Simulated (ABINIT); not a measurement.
# ZrN (Fm-3m) in ABINIT: reference runs, part 2 of 2

ABINIT 10.8.3 (patched build).

## Step 3: Single point, PBE (atoms moved at random, drawn with an rms of 0.05 Å)

run.abi reads:

```
# Pseudopotentials
pp_dirpath "./"
pseudos "Zr.GGA_PBE-JTH.xml, N.GGA_PBE-JTH.xml"

# Structure
acell 3*1.0
rprim
     0.0000000000     4.3463700866     4.3463700866
     4.3463700866     0.0000000000     4.3463700866
     4.3463700866     4.3463700866     0.0000000000
ntypat 2
znucl 40 7
natom 2
typat 1 2
xred
     0.4990760000     0.5041850000     0.4978280000
     0.0004270000    -0.0045650000     0.0064170000
chkprim 0
chksymtnons 0
tolsym 1.0e-6

# Plane-wave basis
ecut 26.0
pawecutdg 48.0

# k points
kptopt 1
ngkpt 10 10 10
nshiftk 1
shiftk 0.0 0.0 0.0

# Exchange and correlation
ixc 11

# Bands and occupations
nband 13
occopt 3
tsmear 0.00183747

# SCF cycle
nstep 100
tolvrs 1.0e-9

# Output
iomode 3
prtwf 0
prtden 0
prteig 0
prtebands 0
enunit 1
```

Potentials or basis: JTH PAW PBE v2.0.

Launch:

```sh
> abinit run.abi > log 2>&1
```

The run converged. Its results:

| Quantity | Value |
| --- | --- |
| Free energy | -1569.2344 eV |
| Pressure | -1.0 GPa |
| Largest force | 0.279 eV/Å |
| Band gap on the k mesh | none (metal or under the smearing width) |
| Valence electrons inside the program's atomic spheres | Zr 9.07; N 2.55 |

Forces on the atoms (eV/Å):
```
Zr  -0.003  0.224 -0.166
N    0.003 -0.224  0.166
```

Stress tensor (GPa, compression positive):
```
-1.08  0.00  0.00
 0.00 -0.97  0.04
 0.00  0.04 -1.01
```

Levels at points of the mesh, in eV from the Fermi level:
| k point | band 4 | band 5 | band 6 | band 7 | band 8 | band 9 | band 10 | band 11 | band 12 | band 13 |
| --- | --- | --- | --- | --- | --- | --- | --- | --- | --- | --- |
| (0.00, 0.00, 0.00) | -27.29 | -16.28 | -2.70 | -2.70 | -2.70 | -0.43 | -0.42 | -0.41 | 1.53 | 1.54 |
| (0.50, 0.00, 0.00) | -27.38 | -14.13 | -7.65 | -5.68 | -5.68 | 2.94 | 3.00 | 3.01 | 4.65 | 7.56 |
| (0.00, 0.50, 0.00) | -27.38 | -14.13 | -7.65 | -5.68 | -5.68 | 2.94 | 3.01 | 3.01 | 4.66 | 7.57 |
| (0.50, 0.50, 0.00) | -27.63 | -15.74 | -4.61 | -3.54 | -3.20 | -3.13 | 3.29 | 4.43 | 4.43 | 4.81 |
| (0.00, 0.00, 0.50) | -27.38 | -14.13 | -7.65 | -5.68 | -5.68 | 2.94 | 3.01 | 3.01 | 4.66 | 7.57 |
| (0.50, 0.00, 0.50) | -27.63 | -15.74 | -4.61 | -3.52 | -3.20 | -3.16 | 3.29 | 4.43 | 4.43 | 4.80 |
| (0.00, 0.50, 0.50) | -27.63 | -15.74 | -4.61 | -3.57 | -3.20 | -3.10 | 3.29 | 4.43 | 4.43 | 4.81 |
| (0.50, 0.50, 0.50) | -27.38 | -14.13 | -7.65 | -5.68 | -5.68 | 2.94 | 3.00 | 3.01 | 4.65 | 7.57 |

## Step 4: Equation of state, PBE

run.abi reads:

```
ndtset 7
getwfk -1
scalecart1 3*0.9795861087
scalecart2 3*0.9864848297
scalecart3 3*0.9932883884
scalecart4 3*1.0000000000
scalecart5 3*1.0066227096
scalecart6 3*1.0131594038
scalecart7 3*1.0196128224

pp_dirpath "./"
pseudos "Zr.GGA_PBE-JTH.xml, N.GGA_PBE-JTH.xml"

acell 3*1.0
rprim
     0.0000000000     4.3463700866     4.3463700866
     4.3463700866     0.0000000000     4.3463700866
     4.3463700866     4.3463700866     0.0000000000
ntypat 2
znucl 40 7
natom 2
typat 1 2
xred
     0.5000000000     0.5000000000     0.5000000000
     0.0000000000     0.0000000000     0.0000000000

ecut 26.0
pawecutdg 48.0

kptopt 1
ngkpt 10 10 10
nshiftk 1
shiftk 0.0 0.0 0.0

ixc 11

nband 13
occopt 3
tsmear 0.00183747

nstep 100
tolvrs 1.0e-9

iomode 3
prtwf 1
prtden 0
prteig 0
prtebands 0
enunit 1
```

Potentials or basis: JTH PAW PBE v2.0.

Launch:

```sh
> abinit run.abi > log 2>&1
```

run.abo:

```text
.Version 10.8.3 of ABINIT
 DATASET    1 : space group Fm -3 m (#225); Bravais cF (face-center cubic)
================================================================================
 Values of the parameters that define the memory need for DATASET  1.
     intxc =       0    ionmov =       0      iscf =      17    lmnmax =      18
     lnmax =       6     mgfft =      30  mpssoang =       3    mqgrid =    3001
     natom =       2  nloc_mem =       2    nspden =       1   nspinor =       1
    nsppol =       1      nsym =      48    n1xccc =       1    ntypat =       2
    occopt =       3   xclevel =       2
       mpw =         990          nfft =       27000          nkpt =          47
 PAW method is used; the additional fine FFT grid is defined by:
   mgfftf=        40    nfftf =     64000
================================================================================
================================================================================
[... 71 lines left out ...]
 DATASET    7 : space group Fm -3 m (#225); Bravais cF (face-center cubic)
================================================================================
 Values of the parameters that define the memory need for DATASET  7.
     intxc =       0    ionmov =       0      iscf =      17    lmnmax =      18
     lnmax =       6     mgfft =      30  mpssoang =       3    mqgrid =    3001
     natom =       2  nloc_mem =       2    nspden =       1   nspinor =       1
    nsppol =       1      nsym =      48    n1xccc =       1    ntypat =       2
    occopt =       3   xclevel =       2
       mpw =        1114          nfft =       27000          nkpt =          47
 PAW method is used; the additional fine FFT grid is defined by:
[... 1404 lines left out ...]
            acell      1.0000000000E+00  1.0000000000E+00  1.0000000000E+00 Bohr
           etotal1    -5.7666028941E+01
           etotal2    -5.7667489861E+01
           etotal3    -5.7668272592E+01
           etotal4    -5.7668447001E+01
           etotal5    -5.7668072047E+01
           etotal6    -5.7667209002E+01
           etotal7    -5.7665900585E+01
            fcart1    -0.0000000000E+00 -0.0000000000E+00 -0.0000000000E+00
                      -0.0000000000E+00 -0.0000000000E+00 -0.0000000000E+00
            fcart2    -0.0000000000E+00 -0.0000000000E+00 -0.0000000000E+00
                      -0.0000000000E+00 -0.0000000000E+00 -0.0000000000E+00
            fcart3    -0.0000000000E+00 -0.0000000000E+00 -0.0000000000E+00
                      -0.0000000000E+00 -0.0000000000E+00 -0.0000000000E+00
            fcart4    -0.0000000000E+00 -0.0000000000E+00 -0.0000000000E+00
                      -0.0000000000E+00 -0.0000000000E+00 -0.0000000000E+00
            fcart5    -0.0000000000E+00 -0.0000000000E+00 -0.0000000000E+00
                      -0.0000000000E+00 -0.0000000000E+00 -0.0000000000E+00
[... 38 lines left out ...]
                       0.0000000000E+00  0.0000000000E+00  0.0000000000E+00
           xangst1     2.2530480485E+00  2.2530480485E+00  2.2530480485E+00
                       0.0000000000E+00  0.0000000000E+00  0.0000000000E+00
           xangst2     2.2689151068E+00  2.2689151068E+00  2.2689151068E+00
                       0.0000000000E+00  0.0000000000E+00  0.0000000000E+00
           xangst3     2.2845632917E+00  2.2845632917E+00  2.2845632917E+00
                       0.0000000000E+00  0.0000000000E+00  0.0000000000E+00
           xangst4     2.2999999984E+00  2.2999999984E+00  2.2999999984E+00
                       0.0000000000E+00  0.0000000000E+00  0.0000000000E+00
           xangst5     2.3152322305E+00  2.3152322305E+00  2.3152322305E+00
                       0.0000000000E+00  0.0000000000E+00  0.0000000000E+00
           xangst6     2.3302666271E+00  2.3302666271E+00  2.3302666271E+00
                       0.0000000000E+00  0.0000000000E+00  0.0000000000E+00
           xangst7     2.3451094899E+00  2.3451094899E+00  2.3451094899E+00
                       0.0000000000E+00  0.0000000000E+00  0.0000000000E+00
             xred      5.0000000000E-01  5.0000000000E-01  5.0000000000E-01
                       0.0000000000E+00  0.0000000000E+00  0.0000000000E+00
 Calculation completed.
```

Results:

```
Equilibrium volume                      : 12.12 Å³/atom
Bulk modulus                            : 249 GPa
Pressure derivative of the bulk modulus : 4.3
```

Energy against volume, from the lowest point:
```csv
volume (Å³/atom),energy (meV/atom)
11.437,32.90
11.680,13.02
11.924,2.37
12.167,0.00
12.410,5.10
12.654,16.84
12.897,34.65
```

Caveat: pressures at fixed basis lie under the slope of the energies.

## Step 5: Summary

| task | cell | gap on the mesh (eV) | pressure (GPa) |
| --- | --- | --- | --- |
| single point | as given | none | -1.1 |
| single point | atoms moved at random, drawn with an rms of 0.05 Å | none | -1.0 |
| equation of state | as given | - | - |

Alike in all rows: level PBE; potentials or basis JTH PAW PBE v2.0; no spin polarisation; k mesh 10 × 10 × 10; cutoff (eV) 707; smearing fermi-dirac 0.05 eV.

Caveats: pressures at fixed basis lie under the slope of the energies (some runs).

Absolute energies hang on the potentials; compare differences alone.
